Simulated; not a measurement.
**C on a N site in GaN**

These are results of an electronic-structure code, DFT PBE, scalar-relativistic, plane waves, PAW, not measurements. Run with 420 eV cutoff, 2×2×2 k-mesh, shifted by half a step, Gaussian smearing of 0.01 eV, collinear spin in charge 0 alone.

Host crystal, relaxed:

```xyz
4
Lattice="3.2184 0.0000 0.0000 -1.6092 2.7872 0.0000 0.0000 0.0000 5.2432" Properties=species:S:1:pos:R:3 pbc="T T T"
Ga    1.6092    0.9291    2.6170
Ga    0.0000    1.8581    5.2386
N     1.6092    0.9291    4.5923
N     0.0000    1.8581    1.9707
```

Supercell of 36 atoms, rows in host cell vectors: -1 -2 -1; -1 1 -1; 2 1 -1. Atoms relax at the host's cell from a start displaced at random by 0.06 Å near the defect, so other minima may exist. The cell is small, so energies carry finite-size errors of tenths of an eV. The host's Kohn–Sham gap is 1.71 eV.

Defect: C on a N site, charge 0.

Command:

```bash
dft run input.yaml --threads 4 --pin off --max-ram 8192MiB --backend cpu --events-out ev --progress --plain --runs-dir out
```

The input:

```yaml
crystal:
  lattice:
    - [0.0, -5.5743817694, -5.2431684049]
    - [-4.8275562227, 2.7871908847, -5.2431684049]
    - [4.8275562227, 2.7871908847, -5.2431684049]
  atoms:
    - { symbol: Ga, position: [0.3814810382, 0.0538936156, 0.051723571], spin: 0.2 }
    - { symbol: Ga, position: [0.0558439348, 0.3891772681, 0.0558439348] }
    - { symbol: Ga, position: [0.3891772681, 0.7225106014, 0.3891772681] }
    - { symbol: Ga, position: [0.3891772681, 0.3891772681, 0.7225106014] }
    - { symbol: Ga, position: [0.0558439348, 0.0558439348, 0.3891772681] }
    - { symbol: Ga, position: [0.7225106014, 0.7225106014, 0.0558439348] }
    - { symbol: Ga, position: [0.7225106014, 0.3891772681, 0.3891772681] }
    - { symbol: Ga, position: [0.0558439348, 0.7225106014, 0.7225106014] }
    - { symbol: Ga, position: [0.7225106014, 0.0558439348, 0.7225106014] }
    - { symbol: Ga, position: [0.1096877373, 0.1164276028, 0.7829900695], spin: 0.2 }
    - { symbol: Ga, position: [0.778066157, 0.4447328237, 0.778066157] }
    - { symbol: Ga, position: [0.1106042108, 0.7767892672, 0.1134225508], spin: 0.2 }
    - { symbol: Ga, position: [0.1113994903, 0.4447328237, 0.4447328237] }
    - { symbol: Ga, position: [0.778066157, 0.1113994903, 0.1113994903] }
    - { symbol: Ga, position: [0.445495118, 0.7782524644, 0.7948022852], spin: 0.2 }
    - { symbol: Ga, position: [0.4447328237, 0.4447328237, 0.1113994903] }
    - { symbol: Ga, position: [0.778066157, 0.778066157, 0.4447328237] }
    - { symbol: Ga, position: [0.4447328237, 0.1113994903, 0.4447328237] }
    - { symbol: C, position: [0.2553498334, 0.9390815854, 0.9270871233], spin: 0.2 }
    - { symbol: "N", position: [0.9302671763, 0.2636005097, 0.9302671763] }
    - { symbol: "N", position: [0.2636005097, 0.596933843, 0.2636005097] }
    - { symbol: "N", position: [0.2636005097, 0.2636005097, 0.596933843] }
    - { symbol: "N", position: [0.9302671763, 0.9302671763, 0.2636005097] }
    - { symbol: "N", position: [0.596933843, 0.596933843, 0.9302671763] }
    - { symbol: "N", position: [0.596933843, 0.2636005097, 0.2636005097] }
    - { symbol: "N", position: [0.9302671763, 0.596933843, 0.596933843] }
    - { symbol: "N", position: [0.596933843, 0.9302671763, 0.596933843] }
    - { symbol: "N", position: [0.3191560652, 0.3191560652, 0.9858227319] }
    - { symbol: "N", position: [0.9858227319, 0.6524893986, 0.9858227319] }
    - { symbol: "N", position: [0.3191560652, 0.9858227319, 0.3191560652] }
    - { symbol: "N", position: [0.3191560652, 0.6524893986, 0.6524893986] }
    - { symbol: "N", position: [0.9858227319, 0.3191560652, 0.3191560652] }
    - { symbol: "N", position: [0.6524893986, 0.9858227319, 0.9858227319] }
    - { symbol: "N", position: [0.6524893986, 0.6524893986, 0.3191560652] }
    - { symbol: "N", position: [0.9858227319, 0.9858227319, 0.6524893986] }
    - { symbol: "N", position: [0.6524893986, 0.3191560652, 0.6524893986] }
  host:
    lattice:
      - [3.2183708151, 0.0, 0.0]
      - [-1.6091854076, 2.7871908847, 0.0]
      - [0.0, 0.0, 5.2431684049]
    atoms:
      - { symbol: Ga, position: [0.6666666667, 0.3333333333, 0.4991348624] }
      - { symbol: Ga, position: [0.3333333333, 0.6666666667, 0.9991348624] }
      - { symbol: "N", position: [0.6666666667, 0.3333333333, 0.8758651376] }
      - { symbol: "N", position: [0.3333333333, 0.6666666667, 0.3758651376] }
basis:
  ecutwfc: 420
  xc_grid: 2
kpoints:
  mp_grid: { grid: [2, 2, 2], shift: [0.5, 0.5, 0.5] }
hamiltonian:
  xc: pbe
scf:
  occupations: { method: gaussian, width: 0.01 }
output:
  forces: true
  stress: false
  eigenvalues: true
  populations: true
  charged_corrections:
    defect_position: [0.26360051, 0.93026718, 0.93026718]
    epsilon: [[10.4941, 0.0, 0.0], [0.0, 10.4941, 0.0], [0.0, 0.0, 11.6913]]
  write_density: true
  write_potential: true
  elf: true
  volumetric_format: npy
magnetization:
  spin_polarized: true
relax:
  adjacent_minimum: "off"
  f_tol: 0.025
  max_steps: 45
```

From the output:

```
Warning: RAYON_NUM_THREADS=4 ignored (pool sized by the plan → 4); use --threads N
Crystal: 36 atoms, lattice volume = 423.291 Å³
Basis set: ecut = 420 eV, 8267 PW (Γ), exchange–correlation on 108×108×108 points (8 copies of the dense FFT grid, shifted against one another)
Bands: 198, of which v1, the nominal top of the filled ones, is band 162 counted from 1 (161 counted from 0)
Symmetry: 1 space group operations
Space group: P1 (ITA 1), of the structure as read, at distance tolerance 7.5e-5 Å
k-points: 4 of 8 (time reversal used)
relax step   1: F+E_penalty+E_count = -74885.72846986 eV  Δ(F+E_penalty+E_count) = +0.000e0 eV  max|allowed force component| = 1.333e0 eV/Å  Δτ_max = 0.0000 Å
relax step   2: F+E_penalty+E_count = -74885.93191083 eV  Δ(F+E_penalty+E_count) = -2.034e-1 eV  max|allowed force component| = 6.735e-1 eV/Å  Δτ_max = 0.0755 Å
relax step   3: F+E_penalty+E_count = -74886.00844144 eV  Δ(F+E_penalty+E_count) = -7.653e-2 eV  max|allowed force component| = 4.230e-2 eV/Å  Δτ_max = 0.0718 Å
relax step   4: F+E_penalty+E_count = -74886.00921658 eV  Δ(F+E_penalty+E_count) = -7.751e-4 eV  max|allowed force component| = 1.435e-2 eV/Å  Δτ_max = 0.0045 Å
relax step   5: F+E_penalty+E_count = -74886.00931310 eV  Δ(F+E_penalty+E_count) = -9.651e-5 eV  max|allowed force component| = 2.060e-2 eV/Å  Δτ_max = 0.0011 Å
relax step   6: F+E_penalty+E_count = -74886.00216735 eV  Δ(F+E_penalty+E_count) = +7.146e-3 eV  max|allowed force component| = 1.802e-1 eV/Å  Δτ_max = 0.0201 Å
relax step   7: F+E_penalty+E_count = -74886.00944874 eV  Δ(F+E_penalty+E_count) = -1.356e-4 eV  max|allowed force component| = 2.495e-2 eV/Å  Δτ_max = 0.0014 Å
relax step   8: F+E_penalty+E_count = -74886.00963678 eV  Δ(F+E_penalty+E_count) = -1.880e-4 eV  max|allowed force component| = 2.634e-2 eV/Å  Δτ_max = 0.0018 Å
relax step   9: F+E_penalty+E_count = -74886.00986679 eV  Δ(F+E_penalty+E_count) = -2.300e-4 eV  max|allowed force component| = 2.942e-2 eV/Å  Δτ_max = 0.0022 Å
relax step  10: F+E_penalty+E_count = -74886.00099693 eV  Δ(F+E_penalty+E_count) = +8.870e-3 eV  max|allowed force component| = 2.465e-1 eV/Å  Δτ_max = 0.0246 Å
relax step  11: F+E_penalty+E_count = -74886.01013937 eV  Δ(F+E_penalty+E_count) = -2.726e-4 eV  max|allowed force component| = 1.711e-2 eV/Å  Δτ_max = 0.0028 Å
relax step  12: F+E_penalty+E_count = -74886.01020101 eV  Δ(F+E_penalty+E_count) = -6.164e-5 eV  max|allowed force component| = 1.214e-2 eV/Å  Δτ_max = 0.0025 Å
SCF converged after 7 iterations
Free energy (F): -74886.010201 eV
E sigma→0 (E₀):  -74886.010175 eV
Fermi energy:    9.382954 eV
```

The relaxation gained 0.28 eV in 12 steps. The run took 23 min on 4 threads of AMD EPYC (Zen 3), with other jobs on the host, peak memory 2.1 GiB.